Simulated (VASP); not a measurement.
# MgTe: GW0, energies updated in G on PBE, by spin-orbit coupling

MgTe, F-43m (no. 216), 2 atoms in the cell.

| Spin-orbit coupling | Quasiparticle gap on the mesh (eV) | Gap of the starting point on the mesh (eV) | Quasiparticle gap at the zone centre (eV) | Starting gap at the zone centre (eV) | Correction of the gap between the band edges on the mesh (eV) | Time (s) |
|---|---|---|---|---|---|---|
| no | 3.92 | 2.39 | 3.92 | 2.39 | 1.53 | 20 |
| yes | 3.65 | 2.13 | 3.65 | 2.13 | 1.52 | 84 |

Limits: row 1: spin-orbit coupling is left out, which can change the gap by several tenths of an eV or more with Te; the mesh is coarse: neither the gap nor the screening is converged.

## Input of the first row

INCAR.step1:
```
  PREC = Accurate
  ENCUT = 300
  ISMEAR = 0
  SIGMA = 0.05
  LASPH = True
  LREAL = False
  GGA = PE
  ALGO = Normal
  EDIFF = 1E-8
  NELM = 150
  LWAVE = True
  LCHARG = False
  KPAR = 4
```

INCAR.step2, as INCAR.step1 but for:
```
- ALGO = Normal
- NELM = 150
+ ALGO = Exact
+ NELM = 1
+ ISTART = 1
+ NBANDS = 184
+ LOPTICS = True
```

INCAR.step3:
```
  PREC = Accurate
  ENCUT = 300
  ISMEAR = 0
  SIGMA = 0.05
  LASPH = True
  LREAL = False
  GGA = PE
  ALGO = EVGW0
  NBANDS = 184
  NBANDSGW = 8
  ENCUTGW = 130
  NOMEGA = 48
  PRECFOCK = Fast
  ISTART = 1
  LWAVE = False
  LCHARG = False
  NELMGW = 3
  KPAR = 4
```

KPOINTS:
```
k-points
0
Gamma
  3 3 3
```

POSCAR:
```
MgTe
1.0
    0.0000000000      3.2319988239      3.2319988239
    3.2319988239      0.0000000000      3.2319988239
    3.2319988239      3.2319988239      0.0000000000
Te Mg
1 1
Direct
    0.2500000000      0.2500000000      0.2500000000
    0.0000000000      0.0000000000      0.0000000000
```

Commands (each step's output is kept before the next begins):
```
cat potpaw_PBE.64/Te_GW/POTCAR potpaw_PBE.64/Mg_GW/POTCAR > POTCAR
cp INCAR.step1 INCAR
mpirun -np 4 vasp_std > vasp.out
cp INCAR.step2 INCAR
mpirun -np 4 vasp_std > vasp.out
cp INCAR.step3 INCAR
mpirun -np 4 vasp_std > vasp.out
```

Changes of the last row against the first:
```
(step 1)
+ LSORBIT = True
+ GGA_COMPAT = False
+ MAGMOM = 0 0 0 0 0 0
(step 2)
- NBANDS = 184
+ LSORBIT = True
+ GGA_COMPAT = False
+ MAGMOM = 0 0 0 0 0 0
+ NBANDS = 368
(step 3)
- NBANDS = 184
- NBANDSGW = 8
+ LSORBIT = True
+ GGA_COMPAT = False
+ MAGMOM = 0 0 0 0 0 0
+ NBANDS = 368
+ NBANDSGW = 16
- vasp_std
+ vasp_ncl
```

VASP 6.6.1 took 20 s on 4 cores (Intel Xeon 6975P-C (Granite Rapids)), a shared host.
